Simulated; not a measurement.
# BaMg2Sb2 (P-3m1): reference runs

Aim: a first look at BaMg2Sb2 with PBE, on the cell as given and on a disturbed one.

All numbers are computed with an electronic-structure code; they aren't measurements. Logs are shortened: lines on timing, memory, paths and dates and some standing lists are left out, and cuts for length are marked.

### Step 1. Starting point

It takes space group P-3m1 (No. 164, trigonal). The conventional cell has a = 4.770 Å, b = 4.770 Å, c = 8.100 Å, α = 90.00°, β = 90.00°, γ = 120.00°. Around Ba (site symmetry -3m) lie 6 Sb at 3.51 Å. Around Sb (site symmetry 3m) lie 4 Mg at 2.89 Å. Around Mg (site symmetry 3m) lie 4 Sb at 2.89 Å.

### Step 2. Single point, PBE

File input.yaml:

```yaml
crystal:
  lattice:
    - [4.77, 0.0, 0.0]
    - [-2.385, 4.1309411761, 0.0]
    - [0.0, 0.0, 8.1]
  atoms:
    - { symbol: Ba, position: [0.0, 0.0, 0.0] }
    - { symbol: Sb, position: [0.6666666667, 0.3333333333, 0.732] }
    - { symbol: Sb, position: [0.3333333333, 0.6666666667, 0.268] }
    - { symbol: Mg, position: [0.6666666667, 0.3333333333, 0.3753] }
    - { symbol: Mg, position: [0.3333333333, 0.6666666667, 0.6247] }
hamiltonian:
  xc: pbe
  pseudopotentials: { kind: paw }
kpoints:
  mp_grid: { grid: [7, 7, 4] }
scf:
  occupations: { method: fermi_dirac, width: 0.05 }
output:
  forces: true
  stress: true
  eigenvalues: true
```

Potentials or basis: built-in PAW.

Run with:

```
> dft run input.yaml --threads 2 --pin off --max-ram 5120MiB --backend cpu --events-out ev --progress --plain --runs-dir out
```

The log of the run:

```text
Warning: RAYON_NUM_THREADS=2 ignored (pool sized by the plan → 2); use --threads N
Engine: dft, aarch64-unknown-linux-gnu
Pseudopotentials: kind: paw
Pseudopotential: Ba, paw, valence charge 10, recommended cutoff 420 eV (normal), Ba.paw
Pseudopotential: Sb, paw, valence charge 15, recommended cutoff 420 eV (normal), Sb.paw
Pseudopotential: Mg, paw, valence charge 10, recommended cutoff 420 eV (normal), Mg.paw
Functional definition: PBE
  parameter kappa = 0.804
  parameter beta = 0.06672455060314922
  exchange = pbe_x(kappa = kappa, mu = beta*pi^2/3)
  correlation = pbe_c(beta = beta)
Crystal: 5 atoms, lattice volume = 159.607 Å³
Basis set: ecut = 420 eV, 3105 PW (Γ), exchange–correlation on 64×64×120 points (8 copies of the dense FFT grid, shifted against one another)
Bands: 36, of which v1, the nominal top of the filled ones, is band 30 counted from 1 (29 counted from 0)
Symmetry: 12 space group operations
Space group: P-3m1 (ITA 164), of the structure as read, at distance tolerance 5.4e-5 Å
k-points: 28 of 196
Non-local potential: Ba, projectors of the file, l = 0: 3, l = 1: 2, l = 2: 2, l = 3: 2
Non-local potential: Sb, projectors of the file, l = 0: 2, l = 1: 2, l = 2: 2, l = 3: 2
Non-local potential: Mg, projectors of the file, l = 0: 3, l = 1: 2, l = 2: 1
PAW form: soft (Blöchl's): semilocal exchange-correlation on the pseudo side does not see the compensation charge
PAW one-centre angular grid: Ba, 194 points (default); XC on 64 Gauss nodes
PAW one-centre angular grid: Sb, 590 points (default); XC on 64 Gauss nodes
PAW one-centre angular grid: Mg, 110 points (default); XC on 64 Gauss nodes
Initial density: superposition of atomic densities (neutral atoms: chi_scale 0, normalization atom), corrected by the library's trained network
Initial wavefunctions: pseudopotential atomic-orbital guess
Functional: x = pbe(κ = 0.804, μ = 0.2195149727645171), c = pbe(β = 0.06672455060314922)
SCF iter   1: F=—  HF=-22770.063015 eV  |F-HF|=—  |Δ(HF+E_count)|=         —  Δρ=1.49e-3  dr2=7.14e-3  ethr=1.77e-3  ⟨swp⟩=9.0  Hψ=5052  notcnv=0
preconditioner: auto → Resta (q_TF=auto, 2.318 Å⁻¹)  ε∞=3.3  [insulator: Δε(μ)=0.891 eV  Ē_g=9.027 eV  σ=0.050 eV  W_gap=1.00  n_scr=34 (ndim 8)  ℏωp=13.8 eV  f_vac=0.023  D(μ)=0.00/eV (n_scr^D=0)  ε∞_Penn≈3.3]
SCF iter   2: F=—  HF=-22770.060239 eV  |F-HF|=—  |Δ(HF+E_count)|=   2.78e-3  Δρ=9.76e-4  dr2=3.71e-3  ethr=1.19e-5  ⟨swp⟩=2.1  Hψ=1976  notcnv=0  defer=2
SCF iter   3: F=—  HF=-22770.060225 eV  |F-HF|=—  |Δ(HF+E_count)|=   1.44e-5  Δρ=5.14e-4  dr2=1.81e-3  ethr=6.18e-6  ⟨swp⟩=2.8  Hψ=1889  notcnv=0  defer=2
SCF iter   4: F=—  HF=-22770.059887 eV  |F-HF|=—  |Δ(HF+E_count)|=   3.37e-4  Δρ=2.46e-4  dr2=3.23e-4  ethr=3.02e-6  ⟨swp⟩=2.0  Hψ=1093  notcnv=0  defer=2
SCF iter   5: F=—  HF=-22770.059825 eV  |F-HF|=—  |Δ(HF+E_count)|=   6.18e-5  Δρ=5.81e-5  dr2=8.17e-6  ethr=5.38e-7  ⟨swp⟩=2.0  Hψ=1603  notcnv=0  defer=2
SCF iter   6: F=—  HF=-22770.059881 eV  |F-HF|=—  |Δ(HF+E_count)|=   5.58e-5  Δρ=3.01e-5  dr2=5.60e-6  ethr=1.36e-8  ⟨swp⟩=2.0  Hψ=1799  notcnv=0  defer=3
SCF iter   7: F=-22770.059881 eV  HF=-22770.059881 eV  |F-HF|=9.64e-8  |Δ(HF+E_count)|=   5.72e-7  Δρ=5.06e-6  dr2=6.56e-8  ethr=1.67e-10  ⟨swp⟩=9.5  Hψ=6102  notcnv=0
SCF 1 converged in 7 iterations: F = -22770.059881 eV  dr2 = 6.56e-8
SCF converged after 7 iterations
Free energy (F): -22770.059881 eV
Harris-Foulkes:  -22770.059881 eV  (|F-HF|=9.64e-8)
Internal energy: -22770.059875 eV  (E = F + TS)
E sigma→0 (E₀):  -22770.059878 eV
Entropy (-TS):   -0.000006 eV (-0.001 meV/atom)
Fermi energy:    7.381572 eV
--- Per-component energies (eV) ---
  E_band       = -1136.814510
  E_kinetic    = 736.351929
  E_local      = -7532.118631  (includes V_loc(G=0)·N_el)
  E_nonlocal   = 974.676178
  E_hartree    = 3088.351340
  E_xc         = -503.793211
  E_vxc        = -404.299368  (∫ρ·V_xc dr)
  E_paw        = -14965.249924  (= ΣΔE_a)
  E_vpaw       = -1088.137328  (= ΣTr[D̂ρ^β])
  E_aug_tail   = -0.000012  (compensation charges beyond the density's cutoff)
  E_ewald      = -4568.277544
  E_smearing   = -0.000006  (= −TS)
  E_closure    = 0.000000  (closes the sum)
  Σ components = -22770.059881   (vs F -22770.059881, Δ=0.00e0)
--- Forces (eV/Å), atoms counted from 1 ---
  atom   1  Ba     0.00000000    -0.00000000     0.00000000
  atom   2  Sb     0.00000000     0.00000000     0.09380643
  atom   3  Sb    -0.00000000    -0.00000000    -0.09380643
  atom   4  Mg    -0.00000000     0.00000000     0.00377310
  atom   5  Mg     0.00000000    -0.00000000    -0.00377310
  max |Σ_I F_I| component: 2.78e-17 eV/Å
--- Stress (GPa, compression-positive) ---
        1.117922       0.000000      -0.000000
        0.000000       1.117922       0.000000
       -0.000000       0.000000       1.285321
  P = ⅓ Tr σ = 1.1737 GPa (11.737 kbar)
--- Band table (eV; the first three rows and the last of 28) ---
  k-point 0: bands = ["-68.8329", "-68.8324", "-35.5897", "-35.5870", "-35.5870", "-35.5864", "-35.5840", "-35.5840", "-20.6885", "-20.6885", "-20.6879", "-20.6879", "-20.6836", "-20.6810", "-20.6710", "-20.6710", "-20.6707", "-20.6707", "-20.6615", "-6.0536", "-5.8217", "-5.8217", "-2.2457", "-1.2179", "3.5070", "5.9966", "5.9966", "6.9166", "6.9528", "6.9528", "8.5034", "8.5515", "9.1500", "9.6700", "9.6700", "10.0076"]
  k-point 1: bands = ["-68.8329", "-68.8324", "-35.5897", "-35.5870", "-35.5870", "-35.5864", "-35.5840", "-35.5840", "-20.6886", "-20.6886", "-20.6879", "-20.6879", "-20.6836", "-20.6810", "-20.6709", "-20.6709", "-20.6707", "-20.6707", "-20.6615", "-6.0572", "-5.8217", "-5.8217", "-2.1253", "-1.3876", "3.8269", "6.0782", "6.0973", "6.0973", "6.7546", "6.7546", "8.4484", "9.2155", "9.5643", "9.5643", "9.5743", "10.3585"]
  k-point 2: bands = ["-68.8329", "-68.8324", "-35.5897", "-35.5870", "-35.5870", "-35.5864", "-35.5840", "-35.5840", "-20.6886", "-20.6886", "-20.6878", "-20.6878", "-20.6836", "-20.6809", "-20.6709", "-20.6709", "-20.6708", "-20.6708", "-20.6616", "-6.0608", "-5.8217", "-5.8217", "-1.8966", "-1.6628", "4.3766", "5.2417", "6.3377", "6.3377", "6.4284", "6.4284", "8.4325", "9.3106", "9.4641", "9.4641", "10.5592", "11.0703"]
  k-point 27: bands = ["-68.8327", "-68.8326", "-35.5893", "-35.5891", "-35.5875", "-35.5846", "-35.5842", "-35.5836", "-20.7397", "-20.6884", "-20.6881", "-20.6880", "-20.6802", "-20.6802", "-20.6723", "-20.6710", "-20.6707", "-20.6706", "-20.5945", "-6.0553", "-5.9761", "-5.9217", "-1.3714", "-1.1754", "3.7428", "3.7943", "4.7702", "5.1906", "5.5549", "5.8792", "8.9177", "9.0886", "10.5025", "10.6874", "11.0132", "11.7540"]
```

It took 4.3 s on 2 threads of Arm Neoverse V2, shared host; peak memory 0.48 GiB.

Results:

```yaml
Free_energy: -22770.0599 eV
Pressure: 1.2 GPa
Largest_force: 0.094 eV/Å
Band_gap_on_the_k_mesh: 0.91 eV, indirect (least direct gap 1.55 eV)
```

Forces on the atoms (eV/Å):
```
Ba   0.000  0.000  0.000
Sb   0.000  0.000  0.094
Sb   0.000  0.000 -0.094
Mg   0.000  0.000  0.004
Mg   0.000  0.000 -0.004
```

Caveat: odd divisions of the mesh miss points on the zone boundary, where band edges often lie, so the gap on the mesh can be too wide; spin-orbit coupling is left out, which moves the levels of the heavy elements. As with any semilocal functional, this PBE gap is likely too small.

### Step 3. Single point, PBE (atoms moved at random, drawn with an rms of 0.05 Å)

File input.yaml:

```yaml
crystal:
  lattice:
    - [4.77, 0.0, 0.0]
    - [-2.385, 4.1309411761, 0.0]
    - [0.0, 0.0, 8.1]
  atoms:
    - { symbol: Ba, position: [-0.006362, -0.01411, 0.003071] }
    - { symbol: Sb, position: [0.663988, 0.336746, 0.731252] }
    - { symbol: Sb, position: [0.339981, 0.665397, 0.271488] }
    - { symbol: Mg, position: [0.685145, 0.356578, 0.367029] }
    - { symbol: Mg, position: [0.324439, 0.662042, 0.625858] }
hamiltonian:
  xc: pbe
  pseudopotentials: { kind: paw }
kpoints:
  mp_grid: { grid: [7, 7, 4] }
scf:
  occupations: { method: fermi_dirac, width: 0.05 }
output:
  forces: true
  stress: true
  eigenvalues: true
```

Potentials or basis: built-in PAW.

Run with:

```
> dft run input.yaml --threads 2 --pin off --max-ram 5120MiB --backend cpu --events-out ev --progress --plain --runs-dir out
```

The log of the run:

```text
Warning: RAYON_NUM_THREADS=2 ignored (pool sized by the plan → 2); use --threads N
Engine: dft, aarch64-unknown-linux-gnu
Pseudopotentials: kind: paw
Pseudopotential: Ba, paw, valence charge 10, recommended cutoff 420 eV (normal), Ba.paw
Pseudopotential: Sb, paw, valence charge 15, recommended cutoff 420 eV (normal), Sb.paw
[... 67 lines left out ...]
--- Band table (eV; the first three rows and the last of 99) ---
  k-point 0: bands = ["-68.8795", "-68.7767", "-35.6376", "-35.6353", "-35.6269", "-35.5338", "-35.5300", "-35.5273", "-20.7570", "-20.7539", "-20.7403", "-20.7352", "-20.7302", "-20.6749", "-20.6274", "-20.6221", "-20.6166", "-20.6083", "-20.6064", "-6.0641", "-5.8315", "-5.8291", "-2.2610", "-1.2201", "3.5485", "5.9057", "6.0507", "6.8782", "6.9533", "7.0006", "8.4588", "8.5686", "9.1341", "9.6003", "9.6885", "9.9787"]
  k-point 1: bands = ["-68.8795", "-68.7767", "-35.6376", "-35.6353", "-35.6269", "-35.5338", "-35.5300", "-35.5273", "-20.7570", "-20.7539", "-20.7403", "-20.7352", "-20.7302", "-20.6748", "-20.6274", "-20.6221", "-20.6166", "-20.6083", "-20.6064", "-6.0677", "-5.8315", "-5.8291", "-2.1440", "-1.3856", "3.8677", "5.9978", "6.1049", "6.1531", "6.7010", "6.8029", "8.4219", "9.1878", "9.4957", "9.5751", "9.5860", "10.3375"]
  k-point 2: bands = ["-68.8795", "-68.7767", "-35.6376", "-35.6353", "-35.6269", "-35.5338", "-35.5300", "-35.5273", "-20.7570", "-20.7539", "-20.7403", "-20.7352", "-20.7302", "-20.6748", "-20.6274", "-20.6221", "-20.6167", "-20.6083", "-20.6064", "-6.0713", "-5.8315", "-5.8291", "-1.9366", "-1.6387", "4.4190", "5.2710", "6.1665", "6.3549", "6.4506", "6.5129", "8.4092", "9.2656", "9.4140", "9.4823", "10.5317", "11.0058"]
  k-point 98: bands = ["-68.8795", "-68.7767", "-35.6376", "-35.6353", "-35.6270", "-35.5338", "-35.5300", "-35.5274", "-20.7752", "-20.7531", "-20.7397", "-20.7371", "-20.7308", "-20.6723", "-20.6233", "-20.6164", "-20.6100", "-20.6076", "-20.5920", "-6.0651", "-5.9612", "-5.9056", "-1.6002", "-1.1446", "3.6200", "3.8801", "5.1970", "5.3807", "5.8922", "6.3427", "8.5273", "9.5768", "9.7604", "10.2298", "10.4314", "10.9041"]
```

Run time: 25 s. Hardware: 2 threads of Arm Neoverse V2, shared host; peak memory 0.66 GiB.

Results:

```
Free energy            : -22770.0116 eV
Pressure               : 1.3 GPa
Largest force          : 0.517 eV/Å
Band gap on the k mesh : 0.78 eV, indirect (least direct gap 1.46 eV)
```

Forces on the atoms (eV/Å):
```
Ba   0.015  0.164 -0.178
Sb   0.002 -0.176  0.058
Sb  -0.062  0.269 -0.286
Mg  -0.024 -0.390  0.339
Mg   0.068  0.133  0.067
```

Levels at points of the mesh, in eV from the valence-band top:
| k point | band 28 | band 29 | band 30 | band 31 | band 32 | band 33 |
| --- | --- | --- | --- | --- | --- | --- |
| (0.00, 0.00, 0.00) | -0.12 | -0.05 | 0.00 | 1.46 | 1.57 | 2.13 |
| (0.00, 0.00, -0.50) | -0.65 | -0.55 | -0.49 | 1.41 | 2.26 | 2.41 |

Caveat: odd divisions of the mesh miss points on the zone boundary, where band edges often lie, so the gap on the mesh can be too wide; spin-orbit coupling is left out, which moves the levels of the heavy elements.
